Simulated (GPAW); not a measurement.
Runs of GPAW 26.7.0 on BaTiO3 (Barioperovskite). The structure is orthorhombic, space group Amm2 (No. 38). Conventional cell: a = 3.986 Å, b = 5.674 Å, c = 5.690 Å, α = 90.00°, β = 90.00°, γ = 90.00°. Ba (site symmetry mm2) is surrounded by 12 O at 2.77 to 2.92 Å. Ti (site symmetry mm2) has 6 O at 1.93 to 2.09 Å as nearest neighbours. O (site symmetry m) has 2 Ti at 1.93 to 2.09 Å as nearest neighbours. O (site symmetry mm2) is surrounded by 2 Ti at 2.00 Å. 

| task | level | potentials or basis | cell | k mesh | cutoff (eV) | smearing | eigensolver | optimizer | fmax | max steps | response ecut | gap on the mesh (eV) | pressure (GPa) | largest force (eV/Å) |
| --- | --- | --- | --- | --- | --- | --- | --- | --- | --- | --- | --- | --- | --- | --- |
| relaxation of cell and atoms | BLYP+D4 | PAW data sets generated in the run's folder for this functional, pw | relaxed | 4 × 4 × 4 | 800 | fermi-dirac 0.05 eV | davidson | BFGS | 0.02 eV/Å | 40 | - | 2.42 | 0.0 | 0.01 |
| single point | LDA | PAW data sets generated in the run's folder for this functional, pw | as given | 7 × 7 × 7 | 800 | fermi-dirac 0.05 eV | - | - | - | - | - | (c) | -7.3 | 0.31 |
| dielectric tensor | LDA | the program's PAW data sets (release 1.2.1) made for this functional, pw | as given | 6 × 6 × 6 | 600 | fermi-dirac 0.001 eV | - | - | - | - | 80 eV | 1.80 | - | - |
| band structure | r2SCAN | GPAW PAW data sets (gpaw-data 1.2.1), pw | as given | 5 × 5 × 5 | 800 | fermi-dirac 0.05 eV | - | - | - | - | - | (b) | 0.6 | (a) |

Alike in all rows: no spin polarisation.

Problem. Fill in the values left out.

Solution. (a) 0.29; (b) 2.39; (c) 1.87.

Caveats: spin-orbit coupling is left out, which moves the levels of the heavy elements; the real-space grid changes only in steps as the cell moves (some runs); an odd mesh through Γ misses points on the zone boundary, where band edges often lie (some runs); the long-wavelength limit can be off by several per cent where d states take part (some runs); the PAW data sets were made with another functional, which shifts forces and pressure a little (some runs); the mesh misses the band edges, which the band path finds closer together (some runs).

A k mesh can miss the band edges, and the runs leave out spin-orbit coupling on Ba.

Not every run made on this cell is shown here.

Cost: 4 timed runs behind this (inputs of 5 atoms) took 4.5 to 14 min of wall time each, on one thread of various Arm Neoverse and Intel Xeon processors. Of these: LDA single point, 4.5 min; r2SCAN band structure, 6 min; BLYP+D4 cell relaxation, 8.9 min. The times give a sense of scale, and aren't a controlled comparison. The hosts were shared with other jobs, which can slow a run.
